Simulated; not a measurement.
Relaxed structure of H2O on the (010) surface of SnS, one molecule per 65.9 Å² (the molecule's atoms stand last):

```xyz
35
Lattice="8.1098 0.0000 0.0000 0.0000 8.1228 0.0000 0.0000 0.0000 27.4763" Properties=species:S:1:pos:R:3 pbc="T T T"
Sn    6.0823    1.0153    8.0000
Sn    6.0823    5.0767    8.0000
Sn    2.0274    1.0153    8.0000
Sn    2.0274    5.0767    8.0000
S     4.0549    3.0460    8.2798
S     4.0549    7.1074    8.2798
S     0.0000    3.0460    8.2798
S     0.0000    7.1074    8.2798
S     6.0823    1.0153   10.5980
S     6.0823    5.0767   10.5980
S     2.0274    1.0153   10.5980
S     2.0274    5.0767   10.5980
Sn    4.0549    3.0460   10.8779
Sn    4.0549    7.1074   10.8779
Sn    0.0000    3.0460   10.8779
Sn    0.0000    7.1074   10.8779
Sn    0.2435    1.0114   13.6793
Sn    0.2321    5.0718   13.6893
Sn    4.3027    1.0083   13.6805
Sn    4.3062    5.0756   13.6705
S     6.1612    3.0514   14.0063
S     6.1592    7.1057   13.9771
S     2.0985    3.0448   14.0008
S     2.1084    7.1115   13.9946
S     0.0608    1.0212   16.2799
S     0.0749    5.0817   16.2794
S     4.1259    1.0206   16.2680
S     4.1166    5.0704   16.2607
Sn    6.3006    3.0448   16.5931
Sn    6.3013    7.0958   16.6000
Sn    2.2507    3.0401   16.5858
Sn    2.2764    7.0903   16.5648
O    -0.2362    7.8510   19.3093
H     0.1202    8.4254   18.6027
H     0.4736    7.2081   19.4688
```

Computed with DFT PBE+D3(BJ), scalar-relativistic, plane waves, PAW. Cutoff 420 eV; k points 2×2×1 on the computed 35-atom cell (Γ-centred); Gaussian smearing, width 0.05 eV; no spin polarisation. A dipole correction removes the field between periodic images along c.

The slab and the molecular layer are also computed alone at these places.

Q: How does the adsorption energy per molecule split into interaction and deformation?

A: E_ads = -0.245 eV: interaction of the rigid parts -0.249 eV, deformation of the slab +0.005 eV, deformation of the molecule with its lateral interactions -0.001 eV.

Q: How much charge moves across the plane at z = 17.60 Å, midway between slab and molecule?

A: About 0.02 electrons a cell move down to the slab; half the integral of |Δρ| is 0.15 e.

Q: How does the density difference (whole less rigid parts, positive where electrons gather), summed over the plane, run along c?

A:
| z (Å) | Δρ (e/Å) |
| --- | --- |
| 6.01 | 0.000 |
| 6.30 | 0.000 |
| 6.44 | 0.000 |
| 6.73 | 0.000 |
| 6.87 | 0.000 |
| 7.16 | 0.000 |
| 7.44 | 0.000 |
| 7.58 | 0.000 |
| 7.87 | 0.000 |
| 8.01 | 0.000 |
| 8.30 | 0.000 |
| 8.59 | 0.000 |
| 8.73 | 0.000 |
| 9.02 | 0.000 |
| 9.30 | 0.000 |
| 9.44 | 0.000 |
| 9.73 | 0.000 |
| 9.87 | 0.000 |
| 10.16 | 0.000 |
| 10.45 | 0.000 |
| 10.59 | 0.000 |
| 10.88 | 0.000 |
| 11.02 | 0.000 |
| 11.31 | 0.000 |
| 11.59 | -0.001 |
| 11.73 | -0.001 |
| 12.02 | -0.002 |
| 12.16 | -0.002 |
| 12.45 | -0.002 |
| 12.74 | -0.001 |
| 12.88 | 0.001 |
| 13.17 | 0.005 |
| 13.31 | 0.005 |
| 13.60 | 0.000 |
| 13.88 | -0.004 |
| 14.02 | 0.000 |
| 14.31 | 0.009 |
| 14.60 | 0.005 |
| 14.74 | -0.001 |
| 15.03 | -0.012 |
| 15.17 | -0.014 |
| 15.46 | -0.010 |
| 15.74 | 0.006 |
| 15.88 | 0.015 |
| 16.17 | 0.016 |
| 16.31 | 0.009 |
| 16.60 | 0.002 |
| 16.89 | 0.019 |
| 17.03 | 0.025 |
| 17.32 | 0.017 |
| 17.46 | 0.009 |
| 17.75 | -0.001 |
| 18.03 | -0.008 |
| 18.17 | -0.012 |
| 18.46 | -0.022 |
| 18.60 | -0.023 |
| 18.89 | -0.004 |
| 19.18 | 0.001 |
| 19.32 | -0.011 |
| 19.61 | -0.010 |
| 19.89 | -0.002 |
| 20.03 | 0.000 |
| 20.32 | 0.001 |
| 20.46 | 0.001 |
| 20.75 | 0.001 |
| 21.04 | 0.000 |
| 21.18 | 0.000 |
| 21.47 | 0.000 |
| 21.61 | 0.000 |
| 21.90 | 0.000 |

The reference crystal is a form of SnS, which isn't its usual structure.

Wall time of the runs, where recorded: PBE+D3(BJ) single point (3 runs, 3 to 35 atoms), 1.6 to 21 s each on 4 threads; PBE+D3(BJ) cell relaxation (4 atoms), 61 s on one thread; PBE+D3(BJ) relaxation (4 runs, 3 to 35 atoms), 55 s to 15 min each on 1 to 4 threads. They ran on Arm Neoverse V1 or Intel Xeon 6975P-C (Granite Rapids), where recorded. Launch command of the longest: `dft run input.yaml --threads 4 --pin off --max-ram 10240MiB --backend cpu --events-out ev --progress --plain --runs-dir out`. Each time covers all that its run computed. Some hosts were shared, and the program was a development build.
